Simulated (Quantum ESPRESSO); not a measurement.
# SiO2: zone-centre phonons under several settings

```
Si O
1.0
     4.23317    0.00000    0.00000
     0.00000    4.23317    0.00000
     0.00000    0.00000    2.69349
Si O
2 4
Direct
  0.00000 0.00000 0.00000
  0.50000 0.50000 0.50000
  0.80684 0.19316 0.50000
  0.30684 0.30684 0.00000
  0.19316 0.80684 0.50000
  0.69316 0.69316 0.00000
```

The cell comes from a database or a generator and needn't be the stable form of this composition.

All runs used Quantum ESPRESSO 7.5; potentials PseudoDojo 0.4.1 SR PBE standard; k mesh 2 × 2 × 4, shifted; no spin polarisation; cutoff 1143 eV; occupations smeared at first, fixed for the response.

```csv
level,geometry,volume (Å³/atom),pressure (GPa),lowest optical mode without the field (cm⁻¹),highest optical mode without the field (cm⁻¹)
PBE,relaxed at -3 GPa,8.11,-3.0,223,895
PBE,relaxed at 0 GPa,8.01,0.0,220,909
PBE,relaxed at 3 GPa,7.92,3.0,216,922
PBE,relaxed at 8 GPa,?,8.0,?,?
PBE,relaxed at 15 GPa,7.62,15.0,201,970
```

What stands in the row left open?

Volume 7.79 Å³/atom; lowest optical mode without the field 210 cm⁻¹; highest optical mode without the field 943 cm⁻¹.

Caveats: all runs use coarse meshes; before the sum rule the acoustic modes lie tens of cm⁻¹ from zero, a sign that the density grid also shifts the optical modes; the cell is more than 3 GPa from zero pressure, which shifts response properties (some runs).

For the row left open. Caveat: the k mesh is coarse (spacing up to 0.74 Å⁻¹), so the values aren't converged; the cell is more than 3 GPa from zero pressure, which shifts response properties; before the sum rule the acoustic modes lie tens of cm⁻¹ from zero, a sign that the density grid also shifts the optical modes.

Cost: 5 timed runs behind this (PBE phonon) took 90 s to 2.2 min of wall time each (median 1.8 min), on one thread of Intel Xeon 6975P-C (Granite Rapids). The hosts were shared with other jobs, which can slow a run.
